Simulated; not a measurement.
# Computed properties of MnF3

```xyz
8
Lattice="4.4520 -2.5185 0.0000 4.4520 2.5185 0.0000 -3.1823 0.0000 4.4775" Properties=species:S:1:pos:R:3 pbc="T T T"
Mn    0.6349    1.2592    2.2388
Mn    2.2260   -1.2592    0.0000
F     6.4205   -0.1813    1.0388
F     0.8923   -0.1813    1.2000
F    -0.6988    0.1813    3.4388
F     4.8294    0.1813    3.2776
F     3.6564   -0.6699    1.1194
F     2.0653    0.6699    3.3582
```

Atoms are numbered in the order listed.

The geometry is COD entry 2310706, unchecked; take it as a test cell.

Semilocal functionals without U often leave such compounds metallic or with too small a gap, and the real magnetic order may differ.

Other magnetic orders may lie lower; this is the state that the run reached.

Methods: DFT, PBEsol, all-electron LAPW, scalar-relativistic; DFT, PBEsol, PAW with the program's default frozen-core files, scalar-relativistic; DFT, PBEsol, all-electron PAW with datasets made for the crystal, scalar-relativistic.

For LAPW: a Γ-centred 8×8×7 k mesh, Fermi–Dirac smearing of 0.05 eV, basis error target 1 meV/atom, spin-polarised from start moments Mn1 4, Mn2 4 μB. PAW takes a cutoff of 420 eV at this cell (files made with PBE, cores remade for this functional). The crystal-made all-electron datasets (AE datasets) take a cutoff of 560 eV at this cell. The runs share mesh, smearing and spin set-up. Values come from LAPW unless marked.

```yaml
Pressure_at_this_cell: 1.60 GPa
Band_gap: none at this level of theory (metallic, semimetallic, or a small gap that the functional closes)
Stress_xx_yy_zz_compression_positive: -0.62, 3.65, 1.76 GPa
Largest_force: 0.653 eV/Å on F3
Moment_of_the_cell: 8.00 μB
Moments_in_the_spheres: Mn1 3.44, F3 0.08, F7 0.05 μB
Density_of_states_at_the_Fermi_level_0.2_eV_bin: 0.27 states/eV per cell
Löwdin_charges_with_0.23_e_of_the_cell_spilling_out_of_the_atomic_basis_so_their_sizes_and_signs_hang_on_that_basis: Mn1 1.64, F3 -0.51, F7 -0.51 e
Bader_charges_from_the_PAW_run: Mn1 +1.94, F3 -0.65, F7 -0.65 e
Contact_hyperfine_fields_crystal-made_datasets: Mn1 -24.0, F3 6.5, F7 4.4 T, core polarisation included, positive along the moment of the spin-up electrons
Volume_per_atom: 12.55 Å³
```

Time and hardware: 3 timed runs behind this (inputs of 8 atoms) took 29 s to 3.2 min of wall time each, on 4 threads of Intel Xeon 6975P-C (Granite Rapids). Launch command: `dft run input.yaml --threads 4 --pin off --max-ram 16384MiB --backend cpu --events-out ev --progress --plain --runs-dir out`. The hosts were shared, so the times are rough. The program was a development build.
